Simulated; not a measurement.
Theory: DFT PBE, scalar-relativistic, plane waves, PAW. All cells share a 420 eV cutoff and Γ-centred k meshes spaced at most 0.3 Å⁻¹ (0.19 for metals, 2π included).

Temperature and zero-point effects are left out. The comparison covers the computed candidates alone. The k mesh leaves about 4 meV/atom of noise in metals. Spin–orbit coupling is left out. No run is spin-polarised.

5 distinct structures were compared, and 4 of them are shown here.

Problem. Order these relaxed structures of TePb by energy, lowest first, with the energy over the lowest of them.
A.

```xyz
2
Lattice="0.0000 3.2848 3.2848 3.2848 0.0000 3.2848 3.2848 3.2848 0.0000" Properties=species:S:1:pos:R:3 pbc="T T T"
Te    3.2848    3.2848    3.2848
Pb    0.0000    0.0000    0.0000
```

B.

```xyz
4
Lattice="4.5698 0.0000 0.0000 -2.2849 3.9575 0.0000 0.0000 0.0000 7.9652" Properties=species:S:1:pos:R:3 pbc="T T T"
Te    2.2849    1.3192    5.9739
Te    0.0000    2.6384    1.9913
Pb    0.0000    0.0000    0.0000
Pb    0.0000    0.0000    3.9826
```

C.

```xyz
2
Lattice="4.4586 0.0000 0.0000 -2.2293 3.8612 0.0000 0.0000 0.0000 4.1862" Properties=species:S:1:pos:R:3 pbc="T T T"
Te    0.0000    0.0000    0.0000
Pb    2.2293    1.2871    2.0931
```

D.

```xyz
2
Lattice="3.9994 0.0000 0.0000 0.0000 3.9994 0.0000 0.0000 0.0000 3.9994" Properties=species:S:1:pos:R:3 pbc="T T T"
Te    1.9997    1.9997    1.9997
Pb    0.0000    0.0000    0.0000
```

Solution. A (0 meV/atom), B (34 meV/atom), C (118 meV/atom), D (228 meV/atom).

Time and hardware: 12 of the runs behind this (PBE cell relaxation; inputs of 2 to 8 atoms) took 3.6 s to 4.6 min of wall time each (median 53 s), on 1 to 4 threads of various AMD EPYC, Arm Neoverse and Intel Xeon processors (where recorded). Launch command of the longest: `dft run input.yaml --threads 1 --pin off --max-ram 2560MiB --backend cpu --events-out ev --progress --plain --runs-dir out`. Some hosts were shared with other jobs. The program was a development build.
